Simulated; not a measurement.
LiPN$_{2}$ in the program, settings compared

input.yaml:

```yaml
crystal:
  lattice:
    - [0.0, 4.581519, 0.0]
    - [4.581519, 0.0, 0.0]
    - [2.29076, 2.29076, -3.564071]
  atoms:
    - { symbol: "N", position: [0.375, 0.2949, 0.75] }
    - { symbol: "N", position: [0.7051, 0.125, 0.25] }
    - { symbol: "N", position: [0.875, 0.9551, 0.75] }
    - { symbol: "N", position: [0.0449, 0.625, 0.25] }
    - { symbol: P, position: [0.0, 0.0, 0.0] }
    - { symbol: P, position: [0.75, 0.25, 0.5] }
    - { symbol: Li, position: [0.5, 0.5, 0.0] }
    - { symbol: Li, position: [0.25, 0.75, 0.5] }
  symmetry: { tolerance: 0.0003 }
kpoints:
  mp_grid: { grid: [5, 5, 5], shift: [0, 0, 0] }
magnetization:
  spin_polarized: false
scf:
  occupations: { method: fermi_dirac, width: 0.023 }
hamiltonian:
  pseudopotentials: { kind: paw }
  xc: pbesol
basis:
  ecutwfc: 420
output:
  forces: true
  stress: true
  eigenvalues: true
```

Launch command:

```bash
dft run input.yaml --threads 1 --pin off --max-ram 2560MiB --backend cpu --events-out ev --progress --plain --runs-dir out
```

Origin of the cell: a database entry, scaled a little.

Output of this run (shortened):

```
Pseudopotentials: kind: paw
Pseudopotential: N, paw, valence charge 5, recommended cutoff 420 eV (normal), N.paw
Pseudopotential: P, paw, valence charge 5, recommended cutoff 420 eV (normal), P.paw
Pseudopotential: Li, paw, valence charge 3, recommended cutoff 420 eV (normal), Li.paw
Functional definition: PBEsol
  exchange = pbesol_x
  correlation = pbesol_c
Crystal: 8 atoms, lattice volume = 74.811 Å³
Basis set: ecut = 420 eV, 1475 PW (Γ), exchange–correlation on 64×64×72 points (8 copies of the dense FFT grid, shifted against one another)
Bands: 26, of which v1, the nominal top of the filled ones, is band 18 counted from 1 (17 counted from 0)
Symmetry: 8 space group operations
Space group: I-42d (ITA 122), of the structure as read, at distance tolerance 1.3e-3 Å
k-points: 18 of 125 (time reversal used)
[… 7 lines left out …]
Initial density: superposition of atomic densities (neutral atoms: chi_scale 0, normalization atom), corrected by the library's trained network
Functional: x = pbesol(κ = 0.804, μ = 0.123457), c = pbesol(β = 0.046)
SCF iter   1: F=—  HF=-3407.371768 eV  Δρ=1.10e-2  dr2=8.34e-2  defer=2
SCF iter   2: F=—  HF=-3407.347861 eV  Δρ=1.97e-3  dr2=2.48e-3  defer=50
SCF iter   3: F=—  HF=-3407.347258 eV  Δρ=6.01e-4  dr2=1.70e-4  defer=32
SCF iter   4: F=—  HF=-3407.347276 eV  Δρ=9.46e-5  dr2=2.51e-6  defer=32
SCF iter   5: F=—  HF=-3407.347284 eV  Δρ=9.34e-6  dr2=5.15e-8  defer=32
SCF iter   6: F=-3407.347284 eV  HF=-3407.347284 eV  Δρ=2.20e-6  dr2=1.28e-9
SCF 1 converged in 6 iterations: F = -3407.347284 eV  dr2 = 1.28e-9
SCF converged after 6 iterations
Free energy (F): -3407.347284 eV
Harris-Foulkes:  -3407.347284 eV  (|F-HF|=1.07e-10)
Internal energy: -3407.347284 eV  (E = F + TS)
E sigma→0 (E₀):  -3407.347284 eV
Fermi energy:    8.593304 eV
--- Per-component energies (eV) ---
  E_band       = -144.765538
  E_kinetic    = 736.877372
  E_local      = -1230.928662  (includes V_loc(G=0)·N_el)
  E_nonlocal   = 179.408049
  E_hartree    = 375.399400
  E_xc         = -389.639477
  E_vxc        = -463.893313  (∫ρ·V_xc dr)
  E_paw        = -1638.651898  (= ΣΔE_a)
  E_vpaw       = -117.028808  (= ΣTr[D̂ρ^β])
  E_aug_tail   = 0.000433  (compensation charges beyond the density's cutoff)
  E_ewald      = -1440.017089
  E_core_change = 0.204587  (= ΣΔE_core)
  E_smearing   = -0.000000  (= −TS)
  Σ components = -3407.347284   (vs F -3407.347284, Δ=0.00e0)
--- Forces (eV/Å), atoms counted from 1 ---
  atom   1  N     -0.063271     0.000000    -0.000000
  atom   2  N     -0.000000     0.063271     0.000000
  atom   3  N      0.063271    -0.000000     0.000000
  atom   4  N      0.000000    -0.063271    -0.000000
  atom   5  P     -0.000000    -0.000000    -0.000000
  atom   6  P     -0.000000     0.000000     0.000000
  atom   7  Li    -0.000000    -0.000000     0.000000
  atom   8  Li    -0.000000    -0.000000     0.000000
  max |Σ_I F_I| component: 1.49e-16 eV/Å
--- Stress (GPa, compression-positive) ---
       -1.607437       0.000000      -0.000000
        0.000000      -1.607437      -0.000000
       -0.000000      -0.000000       0.540419
  P = ⅓ Tr σ = -0.8915 GPa (-8.915 kbar)
```

The same input was run again with these changes:

1. `scf.occupations.width` 0.023 → default; `scf.occupations.method` fermi_dirac → tetrahedron; `scf.mixing.algorithm` default → broyden; `scf.mixing.beta` default → 0.1; `scf.mixing.ndim` default → 16
2. `scf.initial_density.chi_scale` default → 0.0
3. `scf.lower_state_search` default → "off"
4. `scf.convergence.dr2_threshold` default → 0.0001

| run | end | SCF iterations | P (GPa) | max force component (eV/Å) | moment (μB) | ΔE(σ→0) (meV/atom) |
| --- | --- | --- | --- | --- | --- | --- |
| base | converged | 6 | -0.89 | 0.063 | – | 0 |
| 1 | converged | 9 | -0.89 | 0.063 | – | 0.00 |
| 2 | converged | 7 | -0.89 | 0.063 | – | 0.00 |
| 3 | converged | 6 | -0.89 | 0.063 | – | 0.00 |
| 4 | converged | 6 | -0.89 | 0.063 | – | 0.00 |

Energies are compared only where functional, datasets, charge and starting cell are the same.

Run 1: forces and stress under tetrahedra may miss the slope of the energy.
Run 4: the SCF threshold is loose for forces.

Time of the base run: 2.5 s of wall time on 1 CPU thread(s) of a shared host, from the program's own first density.
